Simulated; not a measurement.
**MnSe: equation of state with PBE**

Crystal: MnSe.

```xyz
2
Lattice="0.0000 2.7343 2.7343 2.7343 0.0000 2.7343 2.7343 2.7343 0.0000" Properties=species:S:1:pos:R:3 pbc="T T T"
Se    2.7343    2.7343    2.7343
Mn    0.0000    0.0000    0.0000
```

The cell is a database's computed one.

* Program: an electronic-structure code
* Task: equation of state
* Functional: PBE
* Potentials or basis: built-in PAW
* Cutoff: 420 eV
* Density cutoff: 1680 eV
* k mesh: 8 × 8 × 8
* Occupations: fermi-dirac, width 0.05 eV
* Spin: collinear spin, ferromagnetic start
* Starting moments: [0.0, 4.0] μB

```yaml
Equilibrium_volume: "19.60 Å³/atom (rough: see the caveat)"
Bulk_modulus: 70 GPa (rough)
```

Energy against volume, from the lowest point:
| volume (Å³/atom) | energy (meV/atom) |
| --- | --- |
| 19.216 | 1.68 |
| 19.625 | 0.00 |
| 20.034 | 1.94 |
| 20.443 | 7.02 |
| 20.851 | 14.56 |
| 21.260 | 24.10 |
| 21.669 | 35.37 |

All runs of the series together: 14 s on 2 threads of AMD EPYC 7B13 (Zen 3), on a shared host.

Caveat: the fit is doubtful: noisy points or a state that changes with volume.
